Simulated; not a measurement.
# Calculated electric field gradients for TiO

The cell is a structure deposited in the COD whose atoms were relaxed with PBE, the cell held.

```cif
data_TiO
_symmetry_space_group_name_H-M 'C2/m'
_symmetry_Int_Tables_number 12
_cell_length_a 9.3400
_cell_length_b 4.1420
_cell_length_c 5.8550
_cell_angle_alpha 90.000
_cell_angle_beta 107.530
_cell_angle_gamma 90.000
loop_
_atom_site_label
_atom_site_type_symbol
_atom_site_symmetry_multiplicity
_atom_site_Wyckoff_symbol
_atom_site_fract_x
_atom_site_fract_y
_atom_site_fract_z
Ti1 Ti 2 c 0.0000 0.0000 0.5000
Ti2 Ti 4 i 0.3384 0.0000 0.1740
Ti4 Ti 4 i 0.3514 0.0000 0.6751
O6 O 4 i 0.1716 0.0000 0.3445
O8 O 4 i 0.1730 0.0000 0.8313
O10 O 2 b 0.5000 0.0000 0.0000
```

One atom of each set is listed; the run and its k-mesh use a cell of 10 atoms with edges of 5.11, 5.11, 5.85 Å.

Computed with an electronic-structure code: DFT, PBE, plane waves and PAW, scalar-relativistic, collinear spin, 420 eV cutoff, Γ-centred 10×10×7 k-points, Fermi–Dirac smearing 0.05 eV. Start moments as typed (μB): 2 on each Ti, none on the rest.

Conventions: |V_zz| ≥ |V_yy| ≥ |V_xx|, η = (V_xx − V_yy)/V_zz, C_Q = eQV_zz/h.

⁴⁹Ti: I = 7/2, Q = 247.0 mb; ¹⁷O: I = 5/2, Q = -25.58 mb. Nuclear quadrupole moments: year-2017 set (Pyykkö).

```json
{"site": "Ti1", "atoms": "1", "first shell": "4 O at 2.07–2.12 Å", "V_zz (10²¹ V/m²)": "-6.99", "η": "0.45", "C_Q (MHz)": "-41.7"}
{"site": "Ti2", "atoms": "2", "first shell": "5 O at 2.06–2.13 Å", "V_zz (10²¹ V/m²)": "-2.37", "η": "0.17", "C_Q (MHz)": "-14.2"}
{"site": "Ti4", "atoms": "2", "first shell": "5 O at 1.99–2.15 Å", "V_zz (10²¹ V/m²)": "-3.48", "η": "0.33", "C_Q (MHz)": "-20.8"}
{"site": "O6", "atoms": "2", "first shell": "5 Ti at 2.07–2.15 Å", "V_zz (10²¹ V/m²)": "1.35", "η": "0.52", "C_Q (MHz)": "-0.832"}
{"site": "O8", "atoms": "2", "first shell": "5 Ti at 2.07–2.13 Å", "V_zz (10²¹ V/m²)": "0.89", "η": "0.13", "C_Q (MHz)": "-0.549"}
{"site": "O10", "atoms": "1", "first shell": "4 Ti at 1.99–2.06 Å", "V_zz (10²¹ V/m²)": "-2.88", "η": "0.44", "C_Q (MHz)": "1.78"}
```

With no gap above 0.1 eV, as in a metal, the gradients converge slowly in k; expect changes of a tenth or more on a denser mesh. Semilocal functionals can leave a metal where correlation in the d or f shell opens a gap in the real compound, and that would change the values at and beside Ti. The start moments die out, and the run ends without spin.

The relaxation (6 steps) took 2.3 min of wall time (8.6 min of CPU time) and 2.2 GiB at its peak, on 4 threads of Intel Xeon 6975P-C (Granite Rapids) (x86_64; 16 cores open to the job, memory cap 8.0 GiB, no GPU), a shared host with a load of 0.4 a core.
